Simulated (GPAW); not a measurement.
# ZnSnO3 (R3c) in GPAW: reference runs

Aim: a first look at ZnSnO3 with PBE, on the cell as given.

Program: GPAW 26.7.0. These are calculated values, not measurements. Logs are shortened: lines on timing, memory, paths and dates and some standing lists are left out, and cuts for length are marked. The log counts tension as positive stress, the text compression.

## 1. The structure

It takes space group R3c (No. 161, trigonal). Conventional cell: a = 5.351 Å, b = 5.351 Å, c = 14.224 Å, α = 90.00°, β = 90.00°, γ = 120.00°. Sn (site symmetry 3) is surrounded by 6 O at 2.07 to 2.13 Å. Around Zn (site symmetry 3) lie 3 O at 2.03 Å. Around O (site symmetry 1) lie 1 Zn at 2.03 Å and 2 Sn at 2.07 to 2.13 Å.

The cell comes from a database or a generator and needn't be the stable form of this composition.

## 2. Single point, PBE

File run.py:

```python
from ase import Atoms
from ase.dft.bandgap import bandgap
from ase.io import write
from ase.units import Bohr, GPa
from gpaw import GPAW, PW
from gpaw.elf import elf_from_dft_calculation

atoms = Atoms(['Sn', 'Sn', 'Zn', 'Zn', 'O', 'O', 'O', 'O', 'O', 'O'],
              cell=[[2.6754450381, 1.5446689129, 4.7414820938],
                    [-2.6754450381, 1.5446689129, 4.7414820938],
                    [0.0, -3.0893378259, 4.7414820938]],
              scaled_positions=[[0.501844, 0.501844, 0.501844],
                                [0.001844, 0.001844, 0.001844],
                                [0.784072, 0.784072, 0.784072],
                                [0.284072, 0.284072, 0.284072],
                                [0.392769, 0.107106, 0.712808],
                                [0.712808, 0.392769, 0.107106],
                                [0.107106, 0.712808, 0.392769],
                                [0.212808, 0.607106, 0.892769],
                                [0.607106, 0.892769, 0.212808],
                                [0.892769, 0.212808, 0.607106]],
              pbc=True)

calc = GPAW(mode=PW(800),
            xc='PBE',
            kpts={'size': (6, 6, 6), 'gamma': True},
            occupations={'name': 'fermi-dirac', 'width': 0.05},
            nbands=69,
            convergence={'density': 1e-05, 'energy': 1e-05},
            maxiter=150,
            txt='gpaw.txt')
atoms.calc = calc
energy = atoms.get_potential_energy()
forces = atoms.get_forces()
stress = atoms.get_stress()
calc.write('gs.gpw')
write('result.traj', atoms)
print(f'Energy: {energy:.6f} eV')
print('Forces (eV/A):')
print(forces.round(4))
print('Stress (GPa):', (stress / GPa).round(3))
print('Fermi level:', round(calc.get_fermi_level(), 4), 'eV')
print(f'Gap: {bandgap(calc)[0]:.4f} eV, direct: {bandgap(calc, direct=True)[0]:.4f} eV')

# fields on the real-space grid
write('density.cube', atoms, data=calc.get_pseudo_density() * Bohr**3)
write('potential.cube', atoms, data=calc.get_electrostatic_potential())
write('elf.cube', atoms, data=elf_from_dft_calculation(calc).data)
```

Potentials or basis: GPAW PAW data sets (gpaw-data 1.2.1), pw.

The run is started by

```
> OMP_NUM_THREADS=1 python run.py
```

gpaw.txt:

```text
__  _  _
 | _ |_)|_||  |
 |__||  | ||/\| - 26.7.0

Input parameters:
  mode=PW(ecut=800.0),
  convergence={'density': 1e-05, 'energy': 1e-05},
  kpts=MonkhorstPack(size=(6, 6, 6), gamma=True),
  maxiter=150,
  nbands=69,
  occupations=Occupations(name='fermi-dirac', width=0.05),
  xc=XC(name='PBE')

Diagonalizing LCAO Hamiltonian
Converting LCAO to pw mode

            Zn

           O
                O
        O
            Sn
        O      O
             O
            Zn

            Sn

Atoms  # Å, Bohr magnetons
|   | symbol |         x |         y |         z |    initial magnetic moments |
|---|--------|-----------|-----------|-----------|-----------------------------|
| 0 |     Sn |  0.000000 | -0.000000 |  7.138453 | ( 0.0000,  0.0000,  0.0000) |
| 1 |     Sn | -0.000000 | -0.000000 |  0.026230 | ( 0.0000,  0.0000,  0.0000) |
| 2 |     Zn | -0.000000 | -0.000000 | 11.152990 | ( 0.0000,  0.0000,  0.0000) |
| 3 |     Zn |  0.000000 | -0.000000 |  4.040767 | ( 0.0000,  0.0000,  0.0000) |
| 4 |      O |  0.764276 | -1.429963 |  5.749915 | ( 0.0000,  0.0000,  0.0000) |
| 5 |      O |  0.856247 |  1.376864 |  5.749915 | ( 0.0000,  0.0000,  0.0000) |
| 6 |      O | -1.620522 |  0.053100 |  5.749915 | ( 0.0000,  0.0000,  0.0000) |
| 7 |      O | -1.054923 | -1.491569 |  8.120656 | ( 0.0000,  0.0000,  0.0000) |
| 8 |      O | -0.764276 |  1.659374 |  8.120656 | ( 0.0000,  0.0000,  0.0000) |
| 9 |      O |  1.819198 | -0.167805 |  8.120656 | ( 0.0000,  0.0000,  0.0000) |

Unit cell  # Å
| periodic |         x |         y |        z |  lengths |    angles |
|----------|-----------|-----------|----------|----------|-----------|
|      yes |  2.675445 |  1.544669 | 4.741482 | 5.659122 | 56.428094 |
|      yes | -2.675445 |  1.544669 | 4.741482 | 5.659122 | 56.428094 |
|      yes |  0.000000 | -3.089338 | 4.741482 | 5.659122 | 56.428094 |

Number of symmetries: 3
Symmetry operations  # r_c * U_cc + t_c -> r_c
|   | kind |            matrix            |
|---|------|------------------------------|
| 0 |  E   |  1, 0, 0,  0, 1, 0,  0, 0, 1 |
| 1 |  C3  |  0, 1, 0,  0, 0, 1,  1, 0, 0 |
| 2 |  C3  |  0, 0, 1,  1, 0, 0,  0, 1, 0 |

BZ-sampling:
  Number of BZ points: 216
  Number of IBZ points: 40

  Monkhorst-Pack size: [6, 6, 6]
  Monkhorst-Pack shift: [0.08333333333333333, 0.08333333333333333, 0.08333333333333333]

K-points  # in reciprocal-cell coordinates
|     |                                coordinates |     weight |
|-----|--------------------------------------------|------------|
|   0 | (  0.00000000,   0.00000000,   0.00000000) | 0.00462963 |
|   1 | (  0.16666667,   0.00000000,  -0.16666667) | 0.02777778 |
|   2 | (  0.16666667,   0.00000000,   0.00000000) | 0.02777778 |
|   3 | (  0.16666667,   0.16666667,  -0.16666667) | 0.02777778 |
|   4 | (  0.16666667,   0.16666667,   0.00000000) | 0.02777778 |
|   5 | (  0.16666667,   0.16666667,   0.16666667) | 0.00925926 |
|   6 | (  0.33333333,  -0.16666667,  -0.33333333) | 0.02777778 |
|   7 | (  0.33333333,  -0.16666667,  -0.16666667) | 0.02777778 |
|   8 | (  0.33333333,  -0.16666667,   0.00000000) | 0.02777778 |
|   9 | (  0.33333333,  -0.16666667,   0.16666667) | 0.02777778 |
| ... |                                            |            |
|  39 | (  0.50000000,   0.50000000,   0.50000000) | 0.00462963 |

Plane wave coefficients: 6106
Cutoff: 800.0 eV

Spin-components: 1 (collinear spins)
Bands:           69
Projectors:      54
[... 63 lines left out ...]
    |    p |        |      26.095 |    1.270 |
    |    d |        |      17.070 |    1.180 |

    Using partial waves for Zn as LCAO basis

  O:
    name:    Oxygen
    Z:       8.0
    valence: 6
    core:    2
    charge:  0.0  # [|e|]
    compensation charges:
      type: gauss
      rc: 0.21  # [Å]
      lmax: 2
    cutoffs:
      filter: 1.17  # [Å]
      core: 0.83  # [Å]
    projectors
    | kind |    occ | energy [eV] | rcut [Å] |
    |------|--------|-------------|----------|
    |   2s |  2.000 |     -23.961 |    0.688 |
    |   2p |  4.000 |      -9.029 |    0.598 |
    |    s |        |       3.251 |    0.688 |
    |    p |        |      18.182 |    0.598 |
    |    d |        |       0.000 |    0.619 |

    Using partial waves for O as LCAO basis

Reference energy: -445989.153727  # eV

eigensolver:
  PPCG
  Converge bands: occupied
  niter=2

density mixing:
  MSR1-Mixer
  Pratt-step length: 0.05
  Maximum mixing coefficient: 0.75
  Old densities: 10
  SVD Regularization: 0.005
  Good broyden scale: 1.0
  Trust region scale: 1.0
  Backstep threshold: 4.0
  History deletion threshold: 6.0
  Fourier metric: weight=20.0, sigma=0.015

occupation numbers:
  Fermi-Dirac:
    width: 0.0500  # eV

poisson solver:
  ecut: 6400.0  # eV

xc functional:
  name: PBE with 2 nearest neighbor stencil

convergence criteria:
- Maximum integral of absolute [dens]ity change: 1e-05 electrons / valence electron
- Maximum [total energy] change in last 3 cyles: 1e-05 eV / valence electron
- Maximum integral of absolute [eigenst]ate change: 4e-08 eV^2 / valence electron
maximum number of iterations: 150

SCF iterations
|iter     | |      energy | eigst |  dens |
|---------|-|-------------|-------|-------|
|iter:   1| |  -65.400959 | +0.88 |       |
|iter:   2| |  -63.167269 | -0.44 | -0.92 |
|iter:   3| |  -56.974289 | +0.01 | -0.98 |
|iter:   4| |  -56.946847 | -1.82 | -1.52 |
|iter:   5| |  -56.958449 | -2.20 | -1.81 |
|iter:   6| |  -56.959844 | -3.69 | -2.56 |
|iter:   7| |  -56.960202 | -4.54 | -3.12 |
|iter:   8| |  -56.960223c| -5.44 | -3.70 |
|iter:   9| |  -56.960224c| -6.11 | -4.32 |
|iter:  10| |  -56.960224c| -6.84 | -4.61 |
|iter:  11| |  -56.960224c| -7.58c| -5.09c|

Converged in 11 steps
Energy contributions relative to reference atoms: (reference = -445989.153727)

Energy contributions:
  Kinetic:         100.253966
  Coulomb:         -89.951174
  Zero:              0.768131
  External:          0.000000
  Xc:              -68.031147
  Entropy:          -0.000001
  Spinorbit:         0.000000
  ----------------------------
  Free energy:     -56.960225
  Extrapolated:    -56.960224

dipole moment: (0.000000, 0.000000, -44.241211)  # |e|*Ang

Fermi level: 5.750
Eigenvalues  # (at kpt = [0.000, 0.000, 0.000])
| band index |      eig [eV] | occ [0-2] |
|------------|---------------|-----------|
|          0 |       -15.478 |     2.000 |
|        ... |               |           |
|         36 |         3.990 |     2.000 |
|         37 |         4.367 |     2.000 |
|         38 |         4.367 |     2.000 |
|         39 |         4.607 |     2.000 |
|         40 |         4.625 |     2.000 |
|         41 |         4.625 |     2.000 |
[... 8 lines left out ...]
|         50 |        13.751 |     0.000 |
|         51 |        14.688 |     0.000 |
|        ... |               |           |
|         68 |        24.493 |     0.000 |

Gap: 1.082 eV
Transition (v -> c):
  (s=0, k=0, n=43, [0.00, 0.00, 0.00]) -> (s=0, k=0, n=44, [0.00, 0.00, 0.00])
No difference between direct/indirect transitions

Forces  # eV/Ang
|        x |        y |        z |
|----------|----------|----------|
|  0.00000 |  0.00000 | -0.02240 |  # Sn   0
|  0.00000 |  0.00000 | -0.02242 |  # Sn   1
| -0.00000 | -0.00000 |  0.01236 |  # Zn   2
|  0.00000 | -0.00000 |  0.01235 |  # Zn   3
| -0.03255 | -0.01388 |  0.00330 |  # O    4
|  0.02830 | -0.02125 |  0.00330 |  # O    5
|  0.00425 |  0.03513 |  0.00330 |  # O    6
| -0.00427 |  0.03513 |  0.00327 |  # O    7
|  0.03255 | -0.01387 |  0.00327 |  # O    8
| -0.02829 | -0.02126 |  0.00327 |  # O    9

Stress tensor  # eV/Ang^3
|         x |         y |        z |
|-----------|-----------|----------|
|  0.010866 | -0.000000 | 0.000000 |
| -0.000000 |  0.010866 | 0.000000 |
|  0.000000 |  0.000000 | 0.009423 |

# Writing to gs.gpw (mode='')
```

It took 11 min on 1 thread of Intel Xeon at 2.70GHz, shared host; peak memory 0.6 GiB.

Results:

| Quantity | Value |
| --- | --- |
| Free energy | -56.9602 eV |
| Pressure | -1.7 GPa |
| Largest force | 0.036 eV/Å |
| Band gap on the k mesh | 1.08 eV, direct |

Forces in eV/Å, atoms in the order of the input:
```
Sn   0.000  0.000 -0.022
Sn   0.000  0.000 -0.022
Zn   0.000  0.000  0.012
Zn   0.000  0.000  0.012
O   -0.033 -0.014  0.003
O    0.028 -0.021  0.003
O    0.004  0.035  0.003
O   -0.004  0.035  0.003
O    0.033 -0.014  0.003
O   -0.028 -0.021  0.003
```

Levels at points of the mesh, in eV from the valence-band top:
```tsv
k point	band 42	band 43	band 44	band 45	band 46	band 47
(0.00, 0.00, 0.00)	-0.51	0.00	0.00	1.08	5.55	5.97
(0.50, 0.00, 0.00)	-0.71	-0.23	-0.23	4.28	4.28	6.17
(0.50, 0.50, 0.00)	-0.65	-0.22	-0.15	4.39	5.61	5.98
(0.50, 0.50, 0.50)	-0.26	-0.26	-0.26	4.11	4.11	6.91
```

Caveat: spin-orbit coupling is left out, which moves the levels of the heavy elements. PBE gaps usually lie below the measured ones, often by a third to a half.
